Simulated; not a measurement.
A run of the program:

Contents of input.yaml:

```yaml
crystal:
  lattice:
    - [4.16993733, 0.0, 0.0]
    - [0.0, 4.16993733, 0.0]
    - [0.0, 0.0, 4.16993733]
  atoms:
    - { symbol: Ti, position: [0.0, 0.5, 0.5] }
    - { symbol: Ti, position: [0.5, 0.0, 0.5] }
    - { symbol: Ti, position: [0.5, 0.5, 0.0] }
    - { symbol: Al, position: [0.0, 0.0, 0.0] }
    - { symbol: C, position: [0.5, 0.5, 0.5] }
hamiltonian:
  xc: revpbe
  pseudopotentials: { kind: paw }
kpoints:
  mp_grid: { grid: [5, 5, 5] }
scf:
  occupations: { method: fermi_dirac, width: 0.05 }
output:
  forces: true
  stress: true
  eigenvalues: true
relax:
  f_tol: 0.01
  max_steps: 40
  cell: { stress_tol: 0.05 }
```

Potentials or basis: built-in PAW.

The run is started by

```sh
$ dft run input.yaml --threads 2 --pin off --max-ram 5632MiB --backend cpu --events-out ev --progress --plain --runs-dir out
```

Hardware: 2 threads of Arm Neoverse V2, on a shared host.

**Question.** Estimate the wall time of this run.

**Answer.** Run time: 3.7 s on 2 threads of Arm Neoverse V2, with other jobs on the host, peak memory 0.33 GiB. Counts: scf iterations 24, plane waves 1419, k points 10, bands 27, ion steps 4.
